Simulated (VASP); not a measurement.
Write the native input for VASP 6.6.1 that does the following.

| Item | Value |
| --- | --- |
| Task | single point |
| Functional | PBE |
| Potentials or basis | VASP PAW PBE potentials, release 64 (Li_sv, O) |
| Cutoff | 520 eV |
| k mesh | 22 × 22 × 22 |
| Occupations | gaussian, width 0.1 eV |
| Spin | no spin polarisation |
| Dipole correction | no |
| Further INCAR settings | ALGO = Fast; EDIFF = 1e-06; NBANDS = 12 |

The structure of LiO lies in POSCAR:

```
LiO
1.0
   -1.2992081926      1.2992081926      3.3501938264
    1.2992081926     -1.2992081926      3.3501938264
    1.2992081926      1.2992081926     -3.3501938264
Li O
1 1
Direct
    0.5000000000      0.5000000000      0.0000000000
    0.7500000000      0.2500000000      0.5000000000
```

The cell comes from a database or a generator and needn't be the stable form of this composition.

The cell isn't the ideal one: S replaced by O, lengths x 0.900, strained and moved within the space group.

These files were run (other wordings do the same):

INCAR

```
PREC = Accurate
ENCUT = 520
EDIFF = 1E-6
ISMEAR = 0
SIGMA = 0.1
LREAL = F
LASPH = T
NELM = 100
ALGO = Fast
ISIF = 2
LWAVE = F
LCHARG = F
GGA = PE
NBANDS = 12
```

KPOINTS

```
regular mesh
0
Gamma
  22 22 22
```

Potentials or basis: VASP PAW PBE potentials, release 64 (Li_sv, O).

Command:

```bash
$ cat potpaw_PBE.64/Li_sv/POTCAR potpaw_PBE.64/O/POTCAR > POTCAR
$ mpirun -np 1 vasp_std > vasp.out
```

Results of the run:

```json
{
 "Band gap on the k mesh": "none (metal or under the smearing width)"
}
```

Caveat: an odd number of electrons without spin polarisation forces a metal; a magnetic or distorted state may lie lower.

It took 2.6 min on 1 thread of Intel(R) Xeon(R) 6975P-C (Granite Rapids), with other jobs on the host, peak memory 0.31 GiB.
